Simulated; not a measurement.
**Relaxing Ni₃Se₂**

These are results of DFT PBE, scalar-relativistic, plane waves, PAW, not measurements.

The start is a database structure of Ni₃Se₂, space group R32 (No. 155).

Input of the last, converged step (default PAW datasets):

```yaml
crystal:
  lattice:
    - [3.0073278106, 1.736281521, 2.4285233833]
    - [-3.0073278106, 1.736281521, 2.4285233833]
    - [0.0, -3.4725630419, 2.4285233833]
  atoms:
    - { symbol: Ni, position: [0.0, 0.25, 0.75] }
    - { symbol: Ni, position: [0.75, 0.0, 0.25] }
    - { symbol: Ni, position: [0.25, 0.75, 0.0] }
    - { symbol: Se, position: [0.26, 0.26, 0.26] }
    - { symbol: Se, position: [0.74, 0.74, 0.74] }
basis:
  ecutwfc: 420
kpoints:
  mp_grid: { grid: [12, 12, 12] }
hamiltonian:
  xc: pbe
scf:
  occupations: { method: gaussian, width: 0.1 }
output:
  forces: true
  stress: true
  eigenvalues: true
relax:
  adjacent_minimum: "off"
  f_tol: 0.01
  max_steps: 80
  cell: { stress_tol: 0.05 }
```

Launched as:

```bash
dft run input.yaml --threads 1 --pin off --max-ram 2560MiB --backend cpu --events-out ev --progress --plain --runs-dir out
```

The run took 5.4 min on 1 thread of Intel(R) Xeon(R) Platinum 8375C CPU @ 2.90GHz (Ice Lake), with other jobs on the host, peak memory 0.82 GiB.

The program printed at the end:

```
SCF converged after 6 iterations
Free energy (F): -28458.639499 eV
Harris-Foulkes:  -28458.639499 eV  (|F-HF|=1.46e-11)
Internal energy: -28458.628166 eV  (E = F + TS)
E sigma→0 (E₀):  -28458.633832 eV
Entropy (-TS):   -0.011333 eV (-2.267 meV/atom)
Fermi energy:    13.740741 eV
--- Per-component energies (eV) ---
  E_band       = -1712.936941
  E_kinetic    = 1089.964114
  E_local      = -16923.460127  (includes V_loc(G=0)·N_el)
  E_nonlocal   = 736.338125
  E_hartree    = 7539.194540
  E_xc         = -461.776691
  E_vxc        = -523.348702  (∫ρ·V_xc dr)
  E_paw        = -8729.981431  (= ΣΔE_a)
  E_vpaw       = -1170.820103  (= ΣTr[D̂ρ^β])
  E_aug_tail   = 0.000446  (compensation charges beyond the density's cutoff)
  E_ewald      = -11708.907142
  E_smearing   = -0.011333  (= −TS)
  E_closure    =  0.000000  (closes the sum)
  Σ components = -28458.639499   (vs F -28458.639499, Δ=0.00e0)
--- Forces (eV/Å), atoms counted from 1 ---
  atom   1  Ni     0.00056480    -0.00097826     0.00000000
  atom   2  Ni     0.00056480     0.00097826     0.00000000
  atom   3  Ni    -0.00112959     0.00000000     0.00000000
  atom   4  Se     0.00000000     0.00000000    -0.00207792
  atom   5  Se     0.00000000     0.00000000     0.00207792
  max |Σ_I F_I| component: 1.23e-16 eV/Å
--- Stress (GPa, compression-positive) ---
       -0.034665       0.000000       0.000000
        0.000000      -0.034665       0.000000
        0.000000       0.000000      -0.038960
  P = ⅓ Tr σ = -0.0361 GPa (-0.361 kbar)
--- Relaxed structure (4 steps of the walk, 4 accepted, 1 SCFs on fresh bases) ---
  F+E_penalty+E_count = -28458.63949854 eV   max|allowed force component| = 2.078e-3 eV/Å   (the final SCF, on the basis selected at the relaxed cell)
  cell:  # Å, volume = 76.4523 Å³
    - [3.019239, 1.743159, 2.421055]
    - [-3.019239, 1.743159, 2.421055]
    - [0.000000, -3.486317, 2.421055]
  atoms:
    - { symbol: Ni, position: [0.000000, 0.247782, 0.752218] }
    - { symbol: Ni, position: [0.752218, 0.0, 0.247782] }
    - { symbol: Ni, position: [0.247782, 0.752218, 0.0] }
    - { symbol: Se, position: [0.257647, 0.257647, 0.257647] }
    - { symbol: Se, position: [0.742353, 0.742353, 0.742353] }
```

Absolute energies hang on the potentials; compare differences alone.

The result has space group R32 (No. 155). Ni has 4 Se at 2.38–2.40 Å and 4 Ni at 2.58–2.59 Å; around Se lie 6 Ni at 2.38–2.40 Å.

Against the elements it lies at -0.26 eV/atom. Formation energies are uncorrected and refer to the elements' standard structures at the same level.

The k mesh leaves about 4 meV/atom of noise in metals.

Symmetry constrained the relaxation, so the result can be a saddle point.